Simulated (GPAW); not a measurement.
A calculation with GPAW 26.7.0 of TaRu (ASE script, structure typed inline):

File run.py:

```python
from ase import Atoms
from ase.dft.bandgap import bandgap
from ase.io import write
from ase.units import Bohr, GPa
from gpaw import GPAW, PW
from gpaw.elf import elf_from_dft_calculation

atoms = Atoms(['Ta', 'Ru'],
              cell=[[3.053, 0.0, 0.0],
                    [0.0, 3.053, 0.0],
                    [0.0, 0.0, 3.389]],
              scaled_positions=[[0.5, 0.5, 0.5],
                                [0.0, 0.0, 0.0]],
              pbc=True)

calc = GPAW(mode=PW(600),
            xc='PBE',
            kpts={'size': (9, 9, 8), 'gamma': True},
            occupations={'name': 'fermi-dirac', 'width': 0.05},
            nbands=28,
            convergence={'density': 1e-05, 'energy': 1e-05},
            maxiter=150,
            txt='gpaw.txt')
atoms.calc = calc
energy = atoms.get_potential_energy()
forces = atoms.get_forces()
stress = atoms.get_stress()
calc.write('gs.gpw')
write('result.traj', atoms)
print(f'Energy: {energy:.6f} eV')
print('Forces (eV/A):')
print(forces.round(4))
print('Stress (GPa):', (stress / GPa).round(3))
print('Fermi level:', round(calc.get_fermi_level(), 4), 'eV')
print(f'Gap: {bandgap(calc)[0]:.4f} eV, direct: {bandgap(calc, direct=True)[0]:.4f} eV')

# fields on the real-space grid
write('density.cube', atoms, data=calc.get_pseudo_density() * Bohr**3)
write('potential.cube', atoms, data=calc.get_electrostatic_potential())
write('elf.cube', atoms, data=elf_from_dft_calculation(calc).data)
```

Potentials or basis: GPAW PAW data sets (gpaw-data 1.2.1), pw.

Launch:

```console
$ OMP_NUM_THREADS=1 python run.py
```

Problem. Write the same calculation in another form: native input, Cartesian positions.

Solution. As run:

File run.py:

```python
from ase.io import read
from gpaw import PW
from gpaw.dft import DFT

atoms = read('TaRu.xyz')

dft = DFT(atoms,
          mode=PW(600),
          xc='PBE',
          kpts={'size': (9, 9, 8), 'gamma': True},
          occupations={'name': 'fermi-dirac', 'width': 0.05},
          nbands=28,
          convergence={'density': 1e-05, 'energy': 1e-05},
          maxiter=150,
          txt='gpaw.txt')
print(f'Energy: {dft.calculate_energy():.6f} eV')
print('Forces (eV/A):')
print(dft.calculate_forces().round(4))
print('Stress (eV/A^3):', dft.calculate_stress().round(6))
dft.write_gpw_file('gs.gpw')
```

The input TaRu.xyz:

```xyz
2
Lattice="3.0530000000 0.0000000000 0.0000000000 0.0000000000 3.0530000000 0.0000000000 0.0000000000 0.0000000000 3.3890000000" Properties=species:S:1:pos:R:3 pbc="T T T"
Ta     1.5265000000      1.5265000000      1.6945000000
Ru     0.0000000000      0.0000000000      0.0000000000
```

Potentials or basis: GPAW PAW data sets (gpaw-data 1.2.1), pw.

Launch:

```console
$ OMP_NUM_THREADS=1 python run.py
```

Both were run:

|  | ASE script, structure typed inline | native input, Cartesian positions |
| --- | --- | --- |
| Pressure | 3.3 GPa | 3.3 GPa |
| Band gap on the k mesh | none (metal or under the smearing width) | none (metal or under the smearing width) |

Keys that steer only the numerical path or the files written may differ.

Of two timed runs behind this (PBE single point; inputs of 2 atoms), the shorter took 35 s of wall time and the longer 51 s, on one thread of Intel Xeon Platinum 8488C (Sapphire Rapids). The hosts were shared, so the times are rough.
